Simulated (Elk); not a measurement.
Turning relativity up and down in BaF₂

```yaml
crystal:
  lattice:
    - [0.00000, 3.10005, 3.10005]
    - [3.10005, 0.00000, 3.10005]
    - [3.10005, 3.10005, 0.00000]
  atoms:
    - { symbol: Ba, position: [0.00000, 0.00000, 0.00000] }
    - { symbol: F, position: [0.25000, 0.25000, 0.25000] }
    - { symbol: F, position: [0.75000, 0.75000, 0.75000] }
```

The cell is entry 9009004 of the Crystallography Open Database, unrelaxed.

All numbers are PBEsol results (with spin–orbit coupling) from Elk 11.2.3 (with local patches), with a Γ-centred 9×9×9 k mesh, Fermi–Dirac smearing of 0.054 eV, R·Kmax = 7.5, lmax = 8, sphere radii Ba 2.81, F 2.00 bohr, no spin polarisation. Methods: all-electron APW+lo with Dirac cores.

Elk adds spin–orbit coupling in a second variation, which leaves splittings of heavy p states low (gaps of thallium halides came out 0.2 eV above those of Dirac's equation). Elk's basis wasn't converged run by run; on seven test crystals its gaps without spin–orbit coupling lay within 0.04 eV of a second all-electron code.

The speed of light is multiplied by the factor in the first column at a fixed cell: 100 is the non-relativistic limit, and factors under 1 make relativity stronger than in nature. Core levels are depths below the Fermi level (valence top where gapped).

| c/c0 | gap (eV) | Ba 4s (eV) | Ba 4p splitting (eV) | sphere electrons − Z, Ba |
| --- | --- | --- | --- | --- |
| 0.75 | 6.28 | 250.3 | 30.30 | -2.278 |
| 0.9 | 6.57 | 237.3 | 19.59 | -2.289 |
| 1 | ? | 232.2 | 15.41 | -2.294 |
| 1.3 | ? | 224.0 | 8.69 | -2.305 |
| 100 | 7.06 | 213.3 | 0.00 | -2.323 |

Q: Fill in "gap (eV)" for the row "1.3".

A: 6.89.

Q: Fill in "gap (eV)" for the row "1".

A: 6.69.

Q: How does the Ba 4p splitting scale with c?

A: From c/c0 = 0.75 to 1.3 it falls from 30.30 to 8.69 eV, a power of c^-2.27. First-order theory gives c^−2; the excess comes from higher orders in (Z/c)², which pull the p1/2 state in.

Run times: 5 timed runs behind this (inputs of 3 atoms) took 2.9 to 3.4 min of wall time each (median 3.1 min), on one thread of Arm Neoverse N1. Launch command: `OMP_NUM_THREADS=1 elk`. The hosts were shared, so the times are rough.
